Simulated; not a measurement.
Crystal: ThS.

```
Th S
1.0
     0.00000    2.84100    2.84100
     2.84100    0.00000    2.84100
     2.84100    2.84100    0.00000
Th S
1 1
Cartesian
  0.0000 0.0000 0.0000
  2.8410 2.8410 2.8410
```

Base run:

```yaml
Program: an electronic-structure code
Functional: PBE
Potentials_or_basis: built-in PAW
Cutoff: "420 eV (not typed: the program's choice for these potentials)"
k_mesh: 8 × 8 × 8
Occupations: fermi-dirac, width 0.05 eV
Spin: no spin polarisation
```

Its results: band gap on the k mesh none (metal or under the smearing width); pressure 2.4 GPa.

**Question.** The run is repeated on the same cell with these changes: functional from PBE to PBEsol. What comes out?

**Answer.** Band gap on the k mesh none (metal or under the smearing width); pressure -1.8 GPa.

PBEsol binds more tightly than PBE, so the same cell stands under less pressure.

Caveats: spin-orbit coupling is left out, which moves the levels of the heavy elements; the PAW data sets come from PBE, with cores solved anew for the run's functional, which leaves a small shift of forces and pressure (some runs).

Wall times with 2 atoms in the input: PBE band structure, 1.6 s; PBEsol band structure, 1.8 s. They ran on 2 threads of Arm Neoverse V2. Each time covers all that its run computed. The hosts were shared with other jobs. The program was a development build.
